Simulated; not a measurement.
# GaSb: relaxation and set-up runs

Aim: relax GaSb, then run the references that a scan would need.

Computed with an electronic-structure code (DFT PBEsol, scalar-relativistic, plane waves, PAW, unless a step's input says otherwise).

1 further run of the same task is left out (it didn't finish).

### 1 The structure to begin with

The structure is tetragonal, space group I-4m2 (No. 119). Conventional cell: a = 5.507 Å, b = 5.507 Å, c = 3.181 Å, α = 90.00°, β = 90.00°, γ = 90.00°. Ga (site symmetry -4m2) has 4 Sb at 2.87 Å and 2 Ga at 3.18 Å as nearest neighbours. Sb (site symmetry -4m2) has 4 Ga at 2.87 Å and 2 Sb at 3.18 Å as nearest neighbours.

Structure file:

```cif
data_structure
_symmetry_space_group_name_H-M 'P 1'
_symmetry_Int_Tables_number 1
_cell_length_a 4.2063
_cell_length_b 4.2063
_cell_length_c 4.2063
_cell_angle_alpha 98.222
_cell_angle_beta 98.222
_cell_angle_gamma 135.559
_cell_volume 48.24
loop_
_atom_site_label
_atom_site_type_symbol
_atom_site_fract_x
_atom_site_fract_y
_atom_site_fract_z
_atom_site_occupancy
Ga1 Ga 0.25000 0.75000 0.50000 1
Sb1 Sb 0.00000 0.00000 0.00000 1
```

Source of the structure: the Materials Project (structure only).

### 2 Probe: one point at the start

Input file input.yaml:

```yaml
crystal:
  lattice:
    - [-2.753434, 2.753434, 1.590707]
    - [2.753434, -2.753434, 1.590707]
    - [2.753434, 2.753434, -1.590707]
  atoms:
    - { symbol: Ga, position: [0.25, 0.75, 0.5] }
    - { symbol: Sb, position: [0.0, 0.0, 0.0] }
basis:
  ecutwfc: 420
kpoints:
  mp_grid: { grid: [6, 6, 6] }
hamiltonian:
  xc: pbesol
scf:
  occupations: { method: gaussian, width: 0.1 }
output:
  forces: true
  stress: true
  eigenvalues: true
```

Command:

```console
$ dft run input.yaml --threads 1 --pin off --max-ram 2048MiB --backend cpu --events-out ev --progress --plain --runs-dir out
```

What it wrote, shortened:

```text
Warning: RAYON_NUM_THREADS=1 ignored (pool sized by the plan → 1); use --threads N
[...]
Pseudopotentials: kind: paw
Pseudopotential: Ga, paw, valence charge 13, recommended cutoff 420 eV (normal), Ga.paw
Pseudopotential: Sb, paw, valence charge 15, recommended cutoff 420 eV (normal), Sb.paw
Functional definition: PBEsol
[...]
Crystal: 2 atoms, lattice volume = 48.239 Å³
Basis set: ecut = 420 eV, 941 PW (Γ), exchange–correlation on 60×60×60 points (8 copies of the dense FFT grid, shifted against one another)
Bands: 18, of which v1, the nominal top of the filled ones, is band 14 counted from 1 (13 counted from 0)
Symmetry: 8 space group operations
Space group: I-4m2 (ITA 119), of the structure as read, at distance tolerance 3.6e-5 Å
k-points: 30 of 216 (time reversal used)
[...]
SCF iter   1: F=—  HF=-10151.217597 eV  |F-HF|=—  |Δ(HF+E_count)|=         —  Δρ=2.56e-3  dr2=2.73e-3  ethr=1.77e-3  ⟨swp⟩=5.5  Hψ=2626  notcnv=0
[...]
SCF iter   6: F=-10151.215236 eV  HF=-10151.215236 eV  |F-HF|=1.01e-9  |Δ(HF+E_count)|=   2.15e-7  Δρ=2.34e-6  dr2=2.40e-9  ethr=3.57e-10  ⟨swp⟩=6.4  Hψ=2571  notcnv=0
[...]
SCF converged after 6 iterations
Free energy (F): -10151.215236 eV
[...]
E sigma→0 (E₀):  -10151.212666 eV
Entropy (-TS):   -0.005138 eV (-2.569 meV/atom)
Fermi energy:    9.947424 eV
[...]
--- Forces (eV/Å), atoms counted from 1 ---
  atom   1  Ga    -0.00000000    -0.00000000     0.00000000
  atom   2  Sb    -0.00000000     0.00000000     0.00000000
[...]
--- Stress (GPa, compression-positive) ---
       -1.629144       0.000000       0.000000
        0.000000      -1.629144       0.000000
        0.000000       0.000000      -4.626169
  P = ⅓ Tr σ = -2.6282 GPa (-26.282 kbar)
--- Band table (eV; the first three rows and the last of 30) ---
  k-point 0: bands = ["-19.1736", "-19.0685", "-19.0685", "-19.0406", "-19.0376", "-5.0953", "-5.0041", "-4.9989", "-4.9817", "-4.9817", "-2.1646", "6.8402", "7.9400", "7.9400", "13.2108", "14.7474", "16.8922", "16.8922"]
[...]
```

Run time: 2.4 s. Hardware: 1 thread of AMD EPYC 7R43 (Zen 3), shared host; peak memory 0.46 GiB.

From the probe: pressure -2.6 GPa, largest force 0.00 eV/Å, gap on this mesh none (metal). The gap decides the next run's mesh: 16×16×16 points.

### 3 The relaxation

input.yaml, as its differences from that of step 2:

```diff
@@ -11,3 +11,3 @@
 kpoints:
-  mp_grid: { grid: [6, 6, 6] }
+  mp_grid: { grid: [16, 16, 16] }
 hamiltonian:
@@ -20 +20,6 @@
   eigenvalues: true
+relax:
+  adjacent_minimum: "off"
+  f_tol: 0.005
+  max_steps: 80
+  cell: { stress_tol: 0.05 }
```

Command:

```console
$ dft run input.yaml --threads 1 --pin off --max-ram 2048MiB --backend cpu --events-out ev --progress --plain --runs-dir out
```

What it wrote:

```text
Warning: RAYON_NUM_THREADS=1 ignored (pool sized by the plan → 1); use --threads N
Engine: dft, x86_64-unknown-linux-gnu
[... 4 set-up lines as earlier in the session ...]
  exchange = pbesol_x
  correlation = pbesol_c
Crystal: 2 atoms, lattice volume = 48.239 Å³
Basis set: ecut = 420 eV, 941 PW (Γ), exchange–correlation on 60×60×60 points (8 copies of the dense FFT grid, shifted against one another)
Bands: 18, of which v1, the nominal top of the filled ones, is band 14 counted from 1 (13 counted from 0)
[... 2 set-up lines as earlier in the session ...]
k-points: 349 of 4096 (time reversal used)
Non-local potential: Ga, projectors of the file, l = 0: 2, l = 1: 2, l = 2: 3, l = 3: 1
Non-local potential: Sb, projectors of the file, l = 0: 2, l = 1: 2, l = 2: 2, l = 3: 2
PAW form: soft (Blöchl's): semilocal exchange-correlation on the pseudo side does not see the compensation charge
PAW frozen core: Ga, regenerated for the run's functional, and the local potential with it (the file was generated under x = pbe(κ = 0.804, μ = 0.2195149727645171), c = pbe(β = 0.06672455060314922))
PAW frozen core: Sb, regenerated for the run's functional, and the local potential with it (the file was generated under x = pbe(κ = 0.804, μ = 0.2195149727645171), c = pbe(β = 0.06672455060314922))
PAW one-centre angular grid: Ga, 590 points (default); XC on 64 Gauss nodes
PAW one-centre angular grid: Sb, 590 points (default); XC on 64 Gauss nodes
Initial density: superposition of atomic densities (neutral atoms: chi_scale 0, normalization atom), corrected by the library's trained network
Initial wavefunctions: pseudopotential atomic-orbital guess
Functional: x = pbesol(κ = 0.804, μ = 0.12345679012345678), c = pbesol(β = 0.046)
SCF iter   1: F=—  HF=-10151.241602 eV  |F-HF|=—  |Δ(HF+E_count)|=         —  Δρ=2.68e-3  dr2=3.03e-3  ethr=1.77e-3  ⟨swp⟩=5.5  Hψ=30512  notcnv=0
preconditioner: auto → Kerker (q_TF=auto, 2.492 Å⁻¹)  [metal: Δε(μ)=0.004 eV  Ē_g=14.288 eV  σ=0.100 eV  W_gap=0.02  n_scr=16 (ndim 8)  ℏωp=22.7 eV  f_vac=0.000  D(μ)=0.83/eV (n_scr^D=4)]
SCF iter   2: F=—  HF=-10151.239425 eV  |F-HF|=—  |Δ(HF+E_count)|=   2.18e-3  Δρ=1.62e-3  dr2=1.25e-3  ethr=1.08e-5  ⟨swp⟩=2.0  Hψ=10936  notcnv=0
SCF iter   3: F=—  HF=-10151.239143 eV  |F-HF|=—  |Δ(HF+E_count)|=   2.82e-4  Δρ=5.68e-4  dr2=1.56e-4  ethr=4.46e-6  ⟨swp⟩=2.0  Hψ=11112  notcnv=0
SCF iter   4: F=—  HF=-10151.239047 eV  |F-HF|=—  |Δ(HF+E_count)|=   9.62e-5  Δρ=2.61e-4  dr2=2.82e-5  ethr=5.59e-7  ⟨swp⟩=2.0  Hψ=8996  notcnv=0
SCF iter   5: F=—  HF=-10151.239046 eV  |F-HF|=—  |Δ(HF+E_count)|=   1.30e-6  Δρ=1.67e-4  dr2=9.50e-6  ethr=1.01e-7  ⟨swp⟩=2.0  Hψ=11123  notcnv=0
SCF iter   6: F=—  HF=-10151.239039 eV  |F-HF|=—  |Δ(HF+E_count)|=   6.52e-6  Δρ=2.40e-5  dr2=2.28e-7  ethr=3.39e-8  ⟨swp⟩=2.0  Hψ=11124  notcnv=0
SCF iter   7: F=-10151.239039 eV  HF=-10151.239039 eV  |F-HF|=8.63e-9  |Δ(HF+E_count)|=   9.56e-9  Δρ=5.98e-6  dr2=1.60e-8  ethr=3.57e-10  ⟨swp⟩=5.6  Hψ=27018  notcnv=0
SCF 1 converged in 7 iterations: F = -10151.239039 eV  dr2 = 1.60e-8
relax step   1: F+E_penalty+E_count = -10151.23903914 eV  Δ(F+E_penalty+E_count) = +0.000e0 eV  max|allowed force component| = 2.776e-17 eV/Å  Δτ_max = 0.0000 Å  P = -2.834 GPa  Ω = 48.239 Å³  (7 SCF iters, dr2 threshold 1.00e-7 eV, accepted)
Crystal: 2 atoms, lattice volume = 44.664 Å³
Basis set: ecut = 420 eV, 861 PW (Γ), exchange–correlation on 60×60×60 points (8 copies of the dense FFT grid, shifted against one another)
Initial density: handed on by an earlier stage of this run
Initial wavefunctions: those handed on with the density
iter 1 solved again at ethr=9.60e-6 eV; its pass at ethr=3.10e-3 eV (dr2=2.69e-3 eV) is discarded
SCF iter   1: F=—  HF=-10151.259909 eV  |F-HF|=—  |Δ(HF+E_count)|=         —  Δρ=2.09e-3  dr2=2.76e-3  ethr=9.60e-6  ⟨swp⟩=2.2  Hψ=40361  notcnv=0
preconditioner: auto → Kerker (q_TF=auto, 2.524 Å⁻¹)  [metal: Δε(μ)=0.021 eV  Ē_g=21.225 eV  σ=0.100 eV  W_gap=0.12  n_scr=16 (ndim 8)  ℏωp=29.4 eV  f_vac=0.000  D(μ)=0.76/eV (n_scr^D=4)]
SCF iter   2: F=—  HF=-10151.259628 eV  |F-HF|=—  |Δ(HF+E_count)|=   2.82e-4  Δρ=1.38e-3  dr2=1.18e-3  ethr=9.60e-6  ⟨swp⟩=1.0  Hψ=6282  notcnv=0
SCF iter   3: F=—  HF=-10151.259439 eV  |F-HF|=—  |Δ(HF+E_count)|=   1.89e-4  Δρ=1.71e-4  dr2=1.49e-5  ethr=4.23e-6  ⟨swp⟩=2.0  Hψ=7159  notcnv=0
SCF iter   4: F=—  HF=-10151.259444 eV  |F-HF|=—  |Δ(HF+E_count)|=   5.27e-6  Δρ=8.84e-5  dr2=3.52e-6  ethr=5.33e-8  ⟨swp⟩=2.2  Hψ=9634  notcnv=0
SCF iter   5: F=—  HF=-10151.259443 eV  |F-HF|=—  |Δ(HF+E_count)|=   1.06e-6  Δρ=4.52e-5  dr2=8.20e-7  ethr=1.26e-8  ⟨swp⟩=2.0  Hψ=9406  notcnv=0
SCF iter   6: F=-10151.259442 eV  HF=-10151.259443 eV  |F-HF|=5.35e-8  |Δ(HF+E_count)|=   5.25e-7  Δρ=1.45e-5  dr2=8.93e-8  ethr=7.14e-10  ⟨swp⟩=6.1  Hψ=30055  notcnv=0
SCF 2 converged in 6 iterations: F = -10151.259442 eV  dr2 = 8.93e-8
relax step   2: F+E_penalty+E_count = -10151.25944248 eV  Δ(F+E_penalty+E_count) = -2.040e-2 eV  max|allowed force component| = 2.602e-17 eV/Å  Δτ_max = 0.0000 Å  P = +1.482 GPa  Ω = 44.664 Å³  energy of the carried Pulay correction = +8.813e-4 eV  (6 SCF iters, dr2 threshold 2.00e-7 eV, accepted)
Crystal: 2 atoms, lattice volume = 45.811 Å³
Basis set: ecut = 420 eV, 893 PW (Γ), exchange–correlation on 60×60×60 points (8 copies of the dense FFT grid, shifted against one another)
iter 1 solved again at ethr=1.06e-6 eV; its pass at ethr=3.10e-3 eV (dr2=2.96e-4 eV) is discarded
SCF iter   1: F=—  HF=-10151.263812 eV  |F-HF|=—  |Δ(HF+E_count)|=         —  Δρ=7.18e-4  dr2=3.13e-4  ethr=1.06e-6  ⟨swp⟩=2.1  Hψ=39496  notcnv=0
preconditioner: auto → Kerker (q_TF=auto, 2.513 Å⁻¹)  [metal: Δε(μ)=0.004 eV  Ē_g=14.551 eV  σ=0.100 eV  W_gap=0.02  n_scr=16 (ndim 8)  ℏωp=23.3 eV  f_vac=0.000  D(μ)=0.79/eV (n_scr^D=4)]
SCF iter   2: F=—  HF=-10151.263784 eV  |F-HF|=—  |Δ(HF+E_count)|=   2.79e-5  Δρ=4.72e-4  dr2=1.34e-4  ethr=1.06e-6  ⟨swp⟩=1.0  Hψ=6282  notcnv=0
SCF iter   3: F=—  HF=-10151.263767 eV  |F-HF|=—  |Δ(HF+E_count)|=   1.68e-5  Δρ=5.57e-5  dr2=1.51e-6  ethr=4.80e-7  ⟨swp⟩=2.0  Hψ=7209  notcnv=0
SCF iter   4: F=—  HF=-10151.263768 eV  |F-HF|=—  |Δ(HF+E_count)|=   5.64e-7  Δρ=2.54e-5  dr2=3.24e-7  ethr=7.14e-10  ⟨swp⟩=7.0  Hψ=32763  notcnv=0
SCF iter   5: F=-10151.263768 eV  HF=-10151.263768 eV  |F-HF|=2.11e-7  |Δ(HF+E_count)|=   4.32e-8  Δρ=1.63e-5  dr2=7.83e-8  ethr=7.14e-10  ⟨swp⟩=6.0  Hψ=27654  notcnv=0
SCF 3 converged in 5 iterations: F = -10151.263768 eV  dr2 = 7.83e-8
relax step   3: F+E_penalty+E_count = -10151.26376757 eV  Δ(F+E_penalty+E_count) = -4.325e-3 eV  max|allowed force component| = 2.776e-17 eV/Å  Δτ_max = 0.0000 Å  P = -0.133 GPa  Ω = 45.811 Å³  energy of the carried Pulay correction = +5.914e-4 eV  (5 SCF iters, dr2 threshold 2.00e-7 eV, accepted)
Crystal: 2 atoms, lattice volume = 45.707 Å³
iter 1 solved again at ethr=1.41e-8 eV; its pass at ethr=3.10e-3 eV (dr2=3.95e-6 eV) is discarded
SCF iter   1: F=—  HF=-10151.263887 eV  |F-HF|=—  |Δ(HF+E_count)|=         —  Δρ=7.67e-5  dr2=4.95e-6  ethr=1.41e-8  ⟨swp⟩=3.0  Hψ=40164  notcnv=0
preconditioner: auto → Kerker (q_TF=auto, 2.514 Å⁻¹)  [metal: Δε(μ)=0.008 eV  Ē_g=21.140 eV  σ=0.100 eV  W_gap=0.05  n_scr=16 (ndim 8)  ℏωp=29.1 eV  f_vac=0.000  D(μ)=0.78/eV (n_scr^D=4)]
SCF iter   2: F=—  HF=-10151.263887 eV  |F-HF|=—  |Δ(HF+E_count)|=   1.50e-7  Δρ=4.92e-5  dr2=2.04e-6  ethr=1.41e-8  ⟨swp⟩=1.4  Hψ=7515  notcnv=0
SCF iter   3: F=—  HF=-10151.263887 eV  |F-HF|=—  |Δ(HF+E_count)|=   3.38e-7  Δρ=2.30e-5  dr2=2.42e-7  ethr=7.29e-9  ⟨swp⟩=2.0  Hψ=9209  notcnv=0
SCF iter   4: F=-10151.263886 eV  HF=-10151.263886 eV  |F-HF|=2.78e-9  |Δ(HF+E_count)|=   1.73e-7  Δρ=5.31e-6  dr2=1.45e-8  ethr=6.08e-10  ⟨swp⟩=5.9  Hψ=28619  notcnv=0
SCF 4 converged in 4 iterations: F = -10151.263886 eV  dr2 = 1.45e-8
relax step   4: F+E_penalty+E_count = -10151.26388633 eV  Δ(F+E_penalty+E_count) = -1.188e-4 eV  max|allowed force component| = 2.602e-17 eV/Å  Δτ_max = 0.0000 Å  P = -0.002 GPa  Ω = 45.707 Å³  energy of the carried Pulay correction = +6.175e-4 eV  (4 SCF iters, dr2 threshold 1.70e-7 eV, accepted)
Crystal: 2 atoms, lattice volume = 45.701 Å³
iter 1 solved again at ethr=4.99e-9 eV; its pass at ethr=3.10e-3 eV (dr2=1.40e-6 eV) is discarded
SCF iter   1: F=—  HF=-10151.263903 eV  |F-HF|=—  |Δ(HF+E_count)|=         —  Δρ=5.05e-5  dr2=1.75e-6  ethr=4.99e-9  ⟨swp⟩=3.1  Hψ=38775  notcnv=0
preconditioner: auto → Kerker (q_TF=auto, 2.514 Å⁻¹)  [metal: Δε(μ)=0.014 eV  Ē_g=21.141 eV  σ=0.100 eV  W_gap=0.08  n_scr=16 (ndim 8)  ℏωp=29.1 eV  f_vac=0.000  D(μ)=0.78/eV (n_scr^D=4)]
SCF iter   2: F=—  HF=-10151.263904 eV  |F-HF|=—  |Δ(HF+E_count)|=   6.87e-7  Δρ=3.42e-5  dr2=8.35e-7  ethr=4.99e-9  ⟨swp⟩=1.0  Hψ=6282  notcnv=0
SCF iter   3: F=—  HF=-10151.263904 eV  |F-HF|=—  |Δ(HF+E_count)|=   2.36e-7  Δρ=6.06e-6  dr2=1.06e-8  ethr=4.27e-11  ⟨swp⟩=4.1  Hψ=28384  notcnv=0
SCF iter   4: F=-10151.263904 eV  HF=-10151.263904 eV  |F-HF|=4.27e-10  |Δ(HF+E_count)|=   1.21e-8  Δρ=3.28e-6  dr2=3.74e-9  ethr=3.78e-11  ⟨swp⟩=5.0  Hψ=20650  notcnv=0
SCF 5 converged in 4 iterations: F = -10151.263904 eV  dr2 = 3.74e-9
relax step   5: F+E_penalty+E_count = -10151.26390380 eV  Δ(F+E_penalty+E_count) = -1.747e-5 eV  max|allowed force component| = 2.776e-17 eV/Å  Δτ_max = 0.0000 Å  P = +0.001 GPa  Ω = 45.701 Å³  energy of the carried Pulay correction = +6.192e-4 eV  (4 SCF iters, dr2 threshold 1.20e-8 eV, accepted)
Initial wavefunctions: pseudopotential atomic-orbital guess (no wavefunctions were taken with the density)
iter 1 solved again at ethr=1.67e-7 eV; its pass at ethr=3.10e-3 eV (dr2=4.68e-5 eV) is discarded
SCF iter   1: F=—  HF=-10151.263254 eV  |F-HF|=—  |Δ(HF+E_count)|=         —  Δρ=6.05e-5  dr2=4.09e-7  ethr=1.67e-7  ⟨swp⟩=2.8  Hψ=46367  notcnv=0
SCF iter   2: F=—  HF=-10151.263254 eV  |F-HF|=—  |Δ(HF+E_count)|=   1.99e-7  Δρ=5.23e-5  dr2=5.33e-7  ethr=1.46e-9  ⟨swp⟩=2.3  Hψ=10242  notcnv=0
SCF iter   3: F=—  HF=-10151.263254 eV  |F-HF|=—  |Δ(HF+E_count)|=   4.14e-8  Δρ=1.51e-5  dr2=4.46e-8  ethr=1.46e-9  ⟨swp⟩=2.0  Hψ=8973  notcnv=0
SCF iter   4: F=—  HF=-10151.263254 eV  |F-HF|=—  |Δ(HF+E_count)|=   5.21e-8  Δρ=2.50e-6  dr2=2.57e-9  ethr=1.59e-10  ⟨swp⟩=2.0  Hψ=9180  notcnv=0
SCF iter   5: F=—  HF=-10151.263254 eV  |F-HF|=—  |Δ(HF+E_count)|=   4.28e-9  Δρ=4.89e-7  dr2=9.82e-11  ethr=9.19e-12  ⟨swp⟩=2.0  Hψ=9432  notcnv=0
SCF iter   6: F=-10151.263254 eV  HF=-10151.263254 eV  |F-HF|=0.00e0  |Δ(HF+E_count)|=  7.28e-12  Δρ=7.97e-8  dr2=3.65e-12  ethr=1.00e-12  ⟨swp⟩=6.0  Hψ=28573  notcnv=0
SCF 6 converged in 6 iterations: F = -10151.263254 eV  dr2 = 3.65e-12
relax step   6: F+E_penalty+E_count = -10151.26325355 eV  Δ(F+E_penalty+E_count) = +6.502e-4 eV  max|allowed force component| = 2.949e-17 eV/Å  Δτ_max = 0.0000 Å  P = +0.004 GPa  Ω = 45.701 Å³  stress off target by 5.77e-3 GPa  SCF on the basis re-selected at this cell (its energy is not comparable with the rows above)  (6 SCF iters)
basis re-selected at this cell: Δ(F+E_penalty+E_count) = +6.502e-4 eV, ΔP = +0.002 GPa vs the last step (what re-selecting the basis moved, of the pressure what is left beyond the Pulay correction that the steps carried, after the strain that the cell walked since its last selection, with what the two solves' SCF thresholds leave and, on support functions, any second-order correction that the steps lacked; it is no measure of the basis error at this ecutwfc). This SCF's stress stands 5.77e-3 GPa from its target on what of the cell is left free (relax.cell.stress_tol is 5.00e-2 GPa) and its largest allowed force component is 2.95e-17 eV/Å (relax.f_tol is 5.00e-3 eV/Å): within both
SCF converged after 6 iterations
Free energy (F): -10151.263254 eV
Harris-Foulkes:  -10151.263254 eV  (|F-HF|=0.00e0)
Internal energy: -10151.259348 eV  (E = F + TS)
E sigma→0 (E₀):  -10151.261301 eV
Entropy (-TS):   -0.003906 eV (-1.953 meV/atom)
Fermi energy:    10.592582 eV
--- Per-component energies (eV) ---
  E_band       = -181.261372
  E_kinetic    = 323.212754
  E_local      = -3285.608891  (includes V_loc(G=0)·N_el)
  E_nonlocal   = 788.338092
  E_hartree    = 1524.951807
  E_xc         = -206.716738
  E_vxc        = -155.507950  (∫ρ·V_xc dr)
  E_paw        = -6446.937374  (= ΣΔE_a)
  E_vpaw       = -901.598922  (= ΣTr[D̂ρ^β])
  E_aug_tail   = -0.000121  (compensation charges beyond the density's cutoff)
  E_ewald      = -2849.693712
  E_core_change = 1.194835  (= ΣΔE_core)
  E_smearing   = -0.003906  (= −TS)
  E_closure    = -0.000000  (closes the sum)
  Σ components = -10151.263254   (vs F -10151.263254, Δ=0.00e0)
--- Forces (eV/Å), atoms counted from 1 ---
  atom   1  Ga     0.00000000     0.00000000    -0.00000000
  atom   2  Sb    -0.00000000     0.00000000     0.00000000
  max |Σ_I F_I| component: 5.20e-17 eV/Å
--- Stress (GPa, compression-positive) ---
        0.005766       0.000000       0.000000
        0.000000       0.005766       0.000000
        0.000000       0.000000      -0.000923
  P = ⅓ Tr σ = 0.0035 GPa (0.035 kbar)
--- Band table (eV; the first three rows and the last of 349) ---
  k-point 0: bands = ["-18.4289", "-18.2993", "-18.2993", "-18.2944", "-18.2910", "-4.3716", "-4.2751", "-4.2713", "-4.2343", "-4.2343", "-1.7727", "7.6766", "8.5497", "8.5497", "13.8600", "16.1162", "17.9204", "17.9204"]
  k-point 1: bands = ["-18.4289", "-18.2993", "-18.2992", "-18.2945", "-18.2907", "-4.3711", "-4.2762", "-4.2708", "-4.2344", "-4.2338", "-1.7370", "7.0929", "8.5929", "9.0496", "14.0547", "16.0371", "17.5618", "17.7116"]
  k-point 2: bands = ["-18.4289", "-18.2994", "-18.2988", "-18.2948", "-18.2898", "-4.3695", "-4.2792", "-4.2694", "-4.2346", "-4.2326", "-1.6303", "6.1940", "8.7219", "9.7096", "14.6235", "15.7816", "16.9428", "17.1796"]
  k-point 348: bands = ["-18.4288", "-18.3025", "-18.2960", "-18.2960", "-18.2748", "-4.3795", "-4.3619", "-4.2352", "-4.2271", "-4.2271", "1.0636", "4.4912", "5.2931", "5.2931", "14.4029", "15.8909", "21.4057", "21.4057"]
--- Relaxed structure (5 steps of the walk, 5 accepted, 1 SCFs on fresh bases) ---
  F+E_penalty+E_count = -10151.26325355 eV   max|allowed force component| = 2.949e-17 eV/Å   (the final SCF, on the basis selected at the relaxed cell)
  cell:  # Å, volume = 45.7008 Å³
    - [-2.7165073683528447, 2.7165073683528447, 1.5482526357845747]
    - [2.7165073683528447, -2.7165073683528447, 1.5482526357845747]
    - [2.7165073683528447, 2.7165073683528447, -1.5482526357845747]
  atoms:
    - { symbol: Ga, position: [0.25000000000000006, 0.7499999999999999, 0.49999999999999994] }
    - { symbol: Sb, position: [2.15251493593002e-35, -3.894103741823939e-34, -4.284221415647449e-34] }
```

Run time: 2.7 min. Hardware: 1 thread of AMD EPYC 7R43 (Zen 3), shared host; peak memory 0.81 GiB.

Step by step:

| step | E - E(step 1) (eV/cell) | largest force component (eV/Å) | pressure (GPa) | volume (Å³) |
| --- | --- | --- | --- | --- |
| 1 | 0.0000 | 0.0000 | -2.83 | 48.24 |
| 2 | -0.0204 | 0.0000 | 1.48 | 44.66 |
| 3 | -0.0247 | 0.0000 | -0.13 | 45.81 |
| 4 | -0.0248 | 0.0000 | 0.00 | 45.71 |
| 5 | -0.0249 | 0.0000 | 0.00 | 45.70 |
| 6 | -0.0242 | 0.0000 | 0.00 | 45.70 |

Step 1 is the start. Step 6 repeats the geometry before it on a plane-wave basis chosen anew for that cell, so its energy need not be comparable with the rows above.

Lengths and angles in the start's conventional setting:

|  | before | after | change |
| --- | --- | --- | --- |
| a (Å) | 5.507 | 5.433 | -1.3 % |
| b (Å) | 5.507 | 5.433 | -1.3 % |
| c (Å) | 3.181 | 3.097 | -2.7 % |
| volume (Å³/atom) | 24.12 | 22.85 | -5.3 % |
| shortest distance (Å) | 2.866 | 2.825 | -1.4 % |
| space group (0.01 Å) | I-4m2 | I-4m2 | same |

Forces and stress were held to the start's 8 operations: a distortion of lower symmetry was not tested.

(Continued in part 2 of 2.)
